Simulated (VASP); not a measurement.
# InP in VASP: relaxation of the atoms with PBEsol

Aim: the relaxation of the atoms of InP with PBEsol.

Program: VASP 6.6.1. These are calculated values, not measurements. Logs are shortened: lines on timing, memory, paths and dates and some standing lists are left out, and cuts for length are marked.

## (1) Starting point

The cell holds a slab with vacuum, 4 atoms: a = 5.861 Å, b = 4.144 Å, c = 18.072 Å, α = 90.00°, β = 90.00°, γ = 90.00°.

## (2) Relaxation of the atoms, PBEsol

INCAR

```
SYSTEM = InP
  ALGO = Normal
  DIPOL = 0.5 0.5 0.500
  EDIFF = 1E-7
  EDIFFG = -0.015
  ENCUT = 520
  GGA = PS
  IBRION = 2
  IDIPOL = 3
  ISIF = 2
  ISMEAR = 0
  KPAR = 8
  LASPH = .True.
  LCHARG = .False.
  LDIPOL = .True.
  LREAL = .False.
  LWAVE = .False.
  NELM = 80
  NSW = 100
  PREC = Accurate
  SIGMA = 0.05
```

KPOINTS

```
k-points
0
Gamma
  4 6 1
  0 0 0
```

POSCAR

```
InP
1.0
    5.8610000000      0.0000000000      0.0000000000
    0.0000000000      4.1443528450      0.0000000000
    0.0000000000      0.0000000000     18.0721764220
In P
2 2
Direct
    0.5000000000      0.5000000000      0.4426694280
    0.0000000000      0.0000000000      0.5573305720
    0.7500000000      0.0000000000      0.4426694280
    0.2500000000      0.5000000000      0.5573305720
```

Potentials or basis: VASP PAW PBE potentials, release 64 (In_d, P).

Started as:

```sh
$ cat potpaw_PBE.64/In_d/POTCAR potpaw_PBE.64/P/POTCAR > POTCAR
$ mpirun -np 8 vasp_std > vasp.out
```

OUTCAR:

```text
SYSTEM = InP
   EDIFF = 1E-7
   EDIFFG = -0.015
   ENCUT = 520
   GGA = PS
   IBRION = 2
   ISIF = 2
   ISMEAR = 0
   LASPH = .True.
   LREAL = .False.
   NELM = 80
   NSW = 100
   PREC = Accurate

 ion  position               nearest neighbor table
   1  0.500  0.500  0.443-   3 2.54   3 2.54   4 2.54
   2  0.000  0.000  0.557-   4 2.54   4 2.54   3 2.54
   3  0.750  0.000  0.443-   1 2.54   1 2.54   2 2.54
   4  0.250  0.500  0.557-   2 2.54   2 2.54   1 2.54

  LATTYP: Found a simple orthorhombic cell.
 ALAT       =     4.1443528450
 B/A-ratio  =     1.4142135622
 C/A-ratio  =     4.3606751399

  Lattice vectors:

 A1 = (   0.0000000000,  -4.1443528450,   0.0000000000)
 A2 = (   5.8610000000,   0.0000000000,   0.0000000000)
 A3 = (   0.0000000000,   0.0000000000,  18.0721764220)

Analysis of symmetry for initial positions (statically):
=====================================================================
 Subroutine PRICEL returns:
 Original cell was already a primitive cell.

 Routine SETGRP: Setting up the symmetry group for a
 simple orthorhombic supercell.

 Subroutine GETGRP returns: Found  4 space group operations
 (whereof  2 operations were pure point group operations)
 out of a pool of  8 trial point group operations.

The static configuration has the point symmetry C_1h.
 The point group associated with its full space group is C_2v.

Analysis of symmetry for dynamics (positions and initial velocities):
=====================================================================
 Subroutine PRICEL returns:
 Original cell was already a primitive cell.

 Routine SETGRP: Setting up the symmetry group for a
 simple orthorhombic supercell.

 Subroutine GETGRP returns: Found  4 space group operations
 (whereof  2 operations were pure point group operations)
 out of a pool of  8 trial point group operations.

The dynamic configuration has the point symmetry C_1h.
 The point group associated with its full space group is C_2v.

 Subroutine INISYM returns: Found  4 space group operations
 (whereof  2 operations are pure point group operations),
 and found     1 'primitive' translations

----------------------------------------------------------------------------------------
[... 134 lines left out ...]

  energy without entropy =      -15.60076707  energy(sigma->0) =      -15.60076707

------------------------ aborting loop because EDIFF is reached ----------------------------------------

  FORCE on cell =-STRESS in cart. coord.  units (eV):
  Direction    XX          YY          ZZ          XY          YZ          ZX
  --------------------------------------------------------------------------------------
  -------------------------------------------------------------------------------------
  Total       -2.0327513     -1.1580733     -1.0571954      0.0000000      0.0000000      0.0000000
  in kB       -7.4191802     -4.2267614     -3.8585750      0.0000000      0.0000000      0.0000000
  external PRESSURE =      -5.1681722 kB  Pullay stress =       0.0000000 kB
[... 95 lines left out ...]
  FREE ENERGIE OF THE ION-ELECTRON SYSTEM (eV)
  ---------------------------------------------------
  free  energy   TOTEN  =       -16.0434639574 eV

  energy  without entropy=      -16.0434639574  energy(sigma->0) =      -16.04346396

[... ionic steps 4 to 10 ...]

--------------------------------------- Ionic step       11  -------------------------------------------

 number of electron      35.9999987 magnetization

------------------------ aborting loop because EDIFF is reached ----------------------------------------
[... 33 lines left out ...]
--------------------------------------- Ionic step       12  -------------------------------------------

 number of electron      35.9999989 magnetization

 dipolmoment           0.000000      0.000000     -0.000000 electrons x Angstroem

------------------------ aborting loop because EDIFF is reached ----------------------------------------

  FORCE on cell =-STRESS in cart. coord.  units (eV):
  Direction    XX          YY          ZZ          XY          YZ          ZX
  --------------------------------------------------------------------------------------
  -------------------------------------------------------------------------------------
  Total        0.3011391     -1.3469038     -0.0438570      0.0000000      0.0000000      0.0000000
  in kB        1.0991040     -4.9159592     -0.1600703      0.0000000      0.0000000      0.0000000
  external PRESSURE =      -1.3256418 kB  Pullay stress =       0.0000000 kB
[... 25 lines left out ...]
--------------------------------------- Ionic step       13  -------------------------------------------

 number of electron      35.9999989 magnetization

 dipolmoment           0.000000      0.000000      0.000000 electrons x Angstroem

 Free energy of the ion-electron system (eV)
  ---------------------------------------------------
  ext. energy  EPLUGINS =         0.00000000
  ---------------------------------------------------
  free energy    TOTEN  =       -16.59484345 eV

  energy without entropy =      -16.59484345  energy(sigma->0) =      -16.59484345

 E-fermi :  -2.7299     XC(G=0):  -2.8607

 val. band max:       -2.9695340982   @ k =   0.0000   0.0000   0.0000
 cond. band min:      -1.2038856003   @ k =   0.0000   0.3333   0.0000
 fundamental gap:      1.7656484978
 Fermi energy:        -2.7299420676

 k-point     1 :       0.0000    0.0000    0.0000
  band No.  band energies     occupation
      1     -17.1823      2.00000
      2     -17.0926      2.00000
      3     -17.0176      2.00000
      4     -16.9872      2.00000
      5     -16.9647      2.00000
      6     -16.9221      2.00000
[... 289 lines left out ...]
     21       0.4382      0.00000
     22       0.4382      0.00000

------------------------ aborting loop because EDIFF is reached ----------------------------------------

 vacuum level on the upper side and lower side of the slab       (xc-potential included)        -0.007        -0.007

  FORCE on cell =-STRESS in cart. coord.  units (eV):
  Direction    XX          YY          ZZ          XY          YZ          ZX
  --------------------------------------------------------------------------------------
  -------------------------------------------------------------------------------------
  Total        0.3171509     -1.4122135     -0.0311209      0.0000000      0.0000000      0.0000000
  in kB        1.1575445     -5.1543278     -0.1135859      0.0000000      0.0000000      0.0000000
  external PRESSURE =      -1.3701231 kB  Pullay stress =       0.0000000 kB
[... 19 lines left out ...]
  FREE ENERGIE OF THE ION-ELECTRON SYSTEM (eV)
  ---------------------------------------------------
  free  energy   TOTEN  =       -16.5948434505 eV

  energy  without entropy=      -16.5948434505  energy(sigma->0) =      -16.59484345

 reached required accuracy - stopping structural energy minimisation

 vacuum level on the upper side and lower side of the slab         2.387         2.387
```

Wall time 6 min (8 MPI ranks of Intel Xeon Platinum 8488C (Sapphire Rapids), shared host); peak memory 0.64 GiB.

Results:

| Property | Result |
| --- | --- |
| Free energy | -16.5948 eV |
| Energy gained by relaxing | 248.5 meV/atom |
| Ionic steps | 13 |
| Largest force after relaxing | 0.004 eV/Å |
| Band gap on the k mesh | 1.77 eV, indirect (least direct gap 1.85 eV) |

Forces in eV/Å, atoms in the order of the input:
```
In   0.000  0.000  0.004
In   0.000  0.000 -0.004
P    0.000  0.000 -0.001
P    0.000  0.000  0.001
```

Step by step:
```tsv
step	energy change (eV)	largest force (eV/Å)	pressure (GPa)
1	0.0000	1.0460	-0.52
2	-0.1345	0.9741	-0.40
3	-0.4427	0.9617	-0.09
4	-0.7518	1.2702	0.05
5	-0.9014	0.7775	-0.14
6	-0.9793	0.1581	-0.34
7	-0.9792	0.1718	-0.35
8	-0.9822	0.1577	-0.32
9	-0.9885	0.1323	-0.25
10	-0.9895	0.2200	-0.09
11	-0.9908	0.1737	-0.15
12	-0.9940	0.0352	-0.13
13	-0.9941	0.0036	-0.14
```

Final structure:
```yaml
crystal:
  lattice:
    - [5.86100, 0.00000, 0.00000]
    - [0.00000, 4.14435, 0.00000]
    - [0.00000, 0.00000, 18.07218]
  atoms:
    - { symbol: In, position: [0.53653, 0.50000, 0.48251] }
    - { symbol: In, position: [0.03653, 0.00000, 0.51749] }
    - { symbol: P, position: [0.71347, 0.00000, 0.42868] }
    - { symbol: P, position: [0.21347, 0.50000, 0.57132] }
```

Caveat: the PAW data sets were made with another functional, which shifts forces and pressure a little; spin-orbit coupling is left out, which moves the levels of the heavy elements.
